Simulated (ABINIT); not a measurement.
Runs of ABINIT 10.8.3 (patched build) on PRu. It takes space group Pnma (No. 62, orthorhombic). The conventional cell has a = 5.533 Å, b = 3.185 Å, c = 6.131 Å, α = 90.00°, β = 90.00°, γ = 90.00°. Ru (site symmetry m) is surrounded by 6 P at 2.33 to 2.55 Å. P (site symmetry m) is surrounded by 6 Ru at 2.33 to 2.55 Å. The cell is a database's computed one.

```tsv
level	potentials or basis	k mesh	gap on the mesh (eV)	pressure (GPa)	largest force (eV/Å)
PBE	JTH PAW PBE v2.0	2 × 3 × 2	none	(b)	(a)
LDA	JTH PAW LDA v2.0	3 × 5 × 3	none	-8.4	0.11
PBEsol	JTH PAW PBE v2.0	3 × 5 × 3	none	-4.0	0.21
PBEsol	JTH PAW PBE v2.0	2 × 3 × 2	none	-4.4	0.29
PBE	JTH PAW PBE v2.0	3 × 5 × 3	none	(c)	0.23
```

Alike in all rows: task single point; no spin polarisation; cell as given; cutoff (eV) 544; smearing fermi-dirac 0.05 eV; the mesh is coarse, so values aren't converged.

Q: Estimate the missing entries.

A: (a) 0.31; (b) 2.4; (c) 2.8.

Caveats: all runs use coarse meshes; the PAW data sets were made with another functional, which shifts forces and pressure a little (some runs).

A k mesh can miss the band edges, and the runs leave out spin-orbit coupling on Ru.

A gap of «none» marks a metal or a gap under the smearing width.

Wall time of the runs with 8 atoms in the input: PBE single point (2 runs), 66 s to 1.8 min each; LDA single point, 99 s; PBEsol single point (2 runs), 77 s to 2 min each. They ran on one thread of Arm Neoverse V1. Launch command: `abinit run.abi > log 2>&1`. This isn't a like-for-like benchmark. The hosts were shared with other jobs.
